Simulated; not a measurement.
Runs of the program on NiS2. Symmetry: R-3m, No. 166, trigonal system. Conventional cell: a = 3.313 Å, b = 3.313 Å, c = 18.437 Å, α = 90.00°, β = 90.00°, γ = 120.00°. Ni (site symmetry -3m) has 6 S at 2.25 Å as nearest neighbours. S (site symmetry 3m) is surrounded by 3 Ni at 2.25 Å. Measurements of this composition are mostly on another form, of space group No. 205.

| level | U | hubbard projectors | double counting | gap on the mesh (eV) | pressure (GPa) | moment (μB) | largest force (eV/Å) |
| --- | --- | --- | --- | --- | --- | --- | --- |
| r2SCAN+U | Ni d U = 6 eV | ortho-atomic (the default) | fll (the default) | none | 5.7 | 0.00 | 0.74 |
| r2SCAN | - | - | - | 0.40 | 0.1 | 0.00 | - |
| r2SCAN+U | Ni d U = 4 eV | ortho-atomic (the default) | fll (the default) | 0.35 | 0.3 | 0.00 | (b) |
| r2SCAN+U | Ni d U = 2 eV | ortho-atomic (the default) | fll (the default) | (a) | 0.2 | 0.00 | 0.03 |
| r2SCAN+U | Ni d U = 8 eV | ortho-atomic (the default) | fll (the default) | none | 9.8 | 0.00 | 1.28 |

Alike in all rows: task projected density of states; potentials or basis built-in PAW; spin collinear, ferromagnetic start; cell as given; k mesh 9 × 9 × 9; cutoff (eV) 500; smearing fermi-dirac 0.05 eV.

**Question.** Fill in the values left out.

**Answer.** (a) 0.38; (b) 0.06.

Caveats: the magnetic or orbital state may not be the lowest; the PAW data sets come from PBE, with cores solved anew for the run's functional, which leaves a small shift of forces and pressure; the density of states is complete only up to the lowest level of the last band computed; the starting moments weren't kept; odd divisions of the mesh miss points on the zone boundary, where band edges often lie, so the gap on the mesh can be too wide (some runs); forces of over 1 eV/Å show positions far from the minimum, so gaps and moduli don't describe the material at rest (some runs).

A k mesh can miss the band edges.

A gap of «none» marks a metal or a gap under the smearing width.

Run times: 5 timed runs behind this (inputs of 3 atoms) needed 14 s to 1.9 min of wall time each (median 18 s), on 2 threads of AMD EPYC 9R45 (Zen 5). Launch command: `dft run input.yaml --threads 2 --pin off --max-ram 5632MiB --backend cpu --events-out ev --progress --plain --runs-dir out`. The hosts were shared, so the times are rough. The program was a development build.
